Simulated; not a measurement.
Crystal: ZrIr.

```
CELL_PARAMETERS angstrom
3.31800 0.00000 0.00000
0.00000 3.31800 0.00000
0.00000 0.00000 3.31800
ATOMIC_POSITIONS crystal
Ir 0.00000 0.00000 0.00000
Zr 0.50000 0.50000 0.50000
```

```yaml
Program: an electronic-structure code
Task: single point
Functional: PBE
Potentials_or_basis: built-in PAW
Cutoff: "420 eV (not typed: the program's choice for these potentials)"
k_mesh: 8 × 8 × 8
Occupations: fermi-dirac, width 0.05 eV
Spin: no spin polarisation
```

On this cell: pressure -2.1 GPa; largest force zero by symmetry; band gap on the k mesh none (metal or under the smearing width).

The same run follows on a disturbed copy (atoms moved at random, drawn with an rms of 0.05 Å):

```
Ir Zr
1.0
     3.31800    0.00000    0.00000
     0.00000    3.31800    0.00000
     0.00000    0.00000    3.31800
Ir Zr
1 1
Direct
  0.00214 0.98991 0.99657
  0.49988 0.49092 0.48692
```

Q: What changes?

A: The energy (extrapolated to zero smearing) moves by +1.3 meV/atom; pressure -2.1 GPa; largest force 0.154 eV/Å; band gap on the k mesh none (metal or under the smearing width).

Forces on the atoms (eV/Å):
```
Ir  -0.035  0.016 -0.149
Zr   0.035 -0.016  0.149
```

Time and hardware: of two timed runs behind this (PBE single point; inputs of 2 atoms), the shorter took 0.99 s of wall time and the longer 6.3 s, on 2 threads of Intel Xeon at 2.7 GHz. The hosts were shared with other jobs. The program was a development build.
